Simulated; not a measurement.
**CuO (Tenorite): the effect of functional**

CuO (Tenorite):

```
Cu O
1.0
     2.29404   -1.67637    0.00000
     2.29404    1.67637    0.00000
    -0.83268    0.00000    4.95462
Cu O
2 2
Direct
  0.50000 0.00000 0.50000
  0.00000 0.50000 0.00000
  0.41840 0.58160 0.75000
  0.58160 0.41840 0.25000
```

The cell isn't the ideal one: volume scaled by 0.94.

Alike in all runs:

| Item | Value |
| --- | --- |
| Program | unnamed code |
| Task | single point |
| Potentials or basis | all-electron LAPW, scalar-relativistic |
| Cutoff | 425 eV (chosen from the basis error) |
| Basis error allowed | 0.002 eV/atom |
| k mesh | 10 × 10 × 5 |
| Occupations | fermi-dirac, width 0.05 eV |
| Spin | no spin polarisation |

```tsv
functional	pressure (GPa)	largest force (eV/Å)
LDA	2.3	0.26
PBEsol	9.7	0.15
r2SCAN	?	?
```

Question: What does the run with functional r2SCAN give?

Answer: Pressure 11.6 GPa; largest force 0.06 eV/Å.

Caveats: the run has no spin polarisation.

Wall-clock times with 4 atoms in the input: LDA single point, 42 s; PBEsol single point, 44 s; r2SCAN single point, 49 s. They ran on 2 threads of Arm Neoverse V2. The times give a sense of scale, and aren't a controlled comparison. The hosts were shared, so the times are rough. The program was a development build.
